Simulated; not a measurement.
Computed with DFT PBE, scalar-relativistic, plane waves, PAW. All cells share a 420 eV cutoff and Γ-centred k meshes spaced at most about 0.3 Å⁻¹ (2π included). No spin polarisation.

Temperature and zero-point effects are left out.

Two forms of GeBr4 were relaxed alike.

A.

```
CELL_PARAMETERS angstrom
11.22305 0.00000 0.00000
0.00000 7.35961 0.00000
-2.52963 0.00000 11.14095
ATOMIC_POSITIONS crystal
Ge 0.25166 0.06473 0.15221
Ge 0.25166 0.43527 0.65221
Ge 0.74834 0.56473 0.34779
Ge 0.74834 0.93527 0.84779
Br 0.41944 0.06164 0.31070
Br 0.41944 0.43836 0.81070
Br 0.70120 0.08419 0.00921
Br 0.58056 0.56164 0.18930
Br 0.80214 0.63858 0.89960
Br 0.58056 0.93836 0.68930
Br 0.09051 0.58041 0.70774
Br 0.19786 0.13858 0.60040
Br 0.70120 0.41581 0.50921
Br 0.19786 0.36142 0.10040
Br 0.80214 0.86142 0.39960
Br 0.90948 0.41959 0.29226
Br 0.09051 0.91959 0.20774
Br 0.90948 0.08041 0.79226
Br 0.29880 0.91581 0.99079
Br 0.29880 0.58419 0.49079
```

B.

```
CELL_PARAMETERS angstrom
6.97064 0.00000 0.00000
0.00000 10.85217 0.00000
0.00000 0.00000 6.57089
ATOMIC_POSITIONS crystal
Ge 0.00000 0.00000 0.74914
Ge 0.50000 0.50000 0.25086
Br 0.30671 0.62155 0.45317
Br 0.69329 0.37845 0.45317
Br 0.80671 0.87845 0.54683
Br 0.19329 0.12155 0.54683
Br 0.18885 0.87516 0.95085
Br 0.81115 0.12484 0.95085
Br 0.68885 0.62484 0.04915
Br 0.31115 0.37516 0.04915
```

Task: Which is lower in energy, and by how much?

Result: They are level within the accuracy (under 1 meV/atom apart). A has space group P2_1/c (No. 14), 46.0 Å³/atom and a gap of 2.92 eV on its mesh; B has space group P2_12_12 (No. 18), 49.7 Å³/atom and a gap of 3.06 eV. In A, around Ge lie 4 Br at 2.31 Å; Br on its first site is surrounded by 1 Ge at 2.31 Å; Br on its second site has 1 Ge at 2.31 Å; 2 more sites not described. In B, Ge is surrounded by 4 Br at 2.31 Å; Br on its first site is surrounded by 1 Ge at 2.31 Å; around Br on its second site lies 1 Ge at 2.31 Å. Origin: A, reached from a Materials Project cell; B, invented. The lowest form computed isn't among them: it has space group Pa-3 (No. 205), 47.7 Å³/atom, is reached from a measured cell (COD) and lies under 1 meV/atom below the best shown.

Weakly bound directions are ill-defined at this level, which has no dispersion term (P2_1/c, P2_12_12), and this can change margins and order among such cells. Kohn–Sham gaps at this level usually fall short of measured ones. Cells relaxed within their symmetry can be saddle points. Some structure types and database cells were kept out of the candidates from the start, so a known form may be missing.
